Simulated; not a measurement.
**K2HS2NO6, one structure, two calculations**

Cell: a COD entry, ions relaxed with PBE at fixed cell.

Space group C2/c (No. 15); a = 12.4300, b = 7.4580, c = 7.1750 Å, β = 91.18°.

| site | Wyckoff | site symmetry | x | y | z |
| --- | --- | --- | --- | --- | --- |
| K | 8f | 1 | 0.8453 | 0.1374 | 0.6343 |
| H | 4e | 2 | 0.5000 | 0.9422 | 0.7500 |
| S | 8f | 1 | 0.3988 | 0.1761 | 0.6311 |
| N | 4e | 2 | 0.5000 | 0.0786 | 0.7500 |
| O13 | 8f | 1 | 0.3304 | 0.0235 | 0.5800 |
| O17 | 8f | 1 | 0.4443 | 0.2722 | 0.4710 |
| O21 | 8f | 1 | 0.3487 | 0.3024 | 0.7609 |

One atom of each set is listed; the run and its k-mesh use a cell of 24 atoms with edges of 7.25, 7.25, 7.18 Å.

First run. Level of theory: DFT, PBE, plane waves and PAW, scalar-relativistic, 420 eV cutoff, Γ-centred 3×3×3 k-points, Fermi–Dirac smearing 0.02 eV.

```tsv
site	V_zz (10²¹ V/m²)	η
K	-1.17	0.79
H	3.52	0.23
S	4.47	0.18
N	-12.26	0.26
O13	12.76	0.23
O17	13.13	0.12
O21	12.83	0.17
```

Second run. The same atoms and settings, except that the functional is r2SCAN and the cutoff is 500 eV.

Task: Given the first result, estimate the second.

Result: 

| site | V_zz | η | change of V_zz |
| --- | --- | --- | --- |
| K | -1.23 | 0.76 | -0.06 |
| H | 3.46 | 0.25 | -0.06 |
| S | 4.79 | 0.18 | +0.32 |
| N | -12.65 | 0.26 | -0.39 |
| O13 | 13.20 | 0.22 | +0.44 |
| O17 | 13.61 | 0.12 | +0.48 |
| O21 | 13.31 | 0.18 | +0.48 |

The largest change of V_zz is on O17, from 13.13 to 13.61. In per cent, |V_zz| changes by +5 on K, -2 on H, +7 on S, +3 on N, +3 to +4 on O (all sites that start above 0.5).

For the second run: The largest force is 0.8 eV/Å, so the atoms aren't at the calculated equilibrium and relaxing them would move these values.

Run times: of two timed runs behind this (inputs of 24 atoms), the shorter took 2 min of wall time and the longer 3.7 min, on one thread of Arm Neoverse N1. Launch command: `dft run input.yaml --threads 1 --pin off --max-ram 3072MiB --backend cpu --events-out ev --progress --plain --runs-dir out`. The hosts were shared with other jobs. The program was a development build.
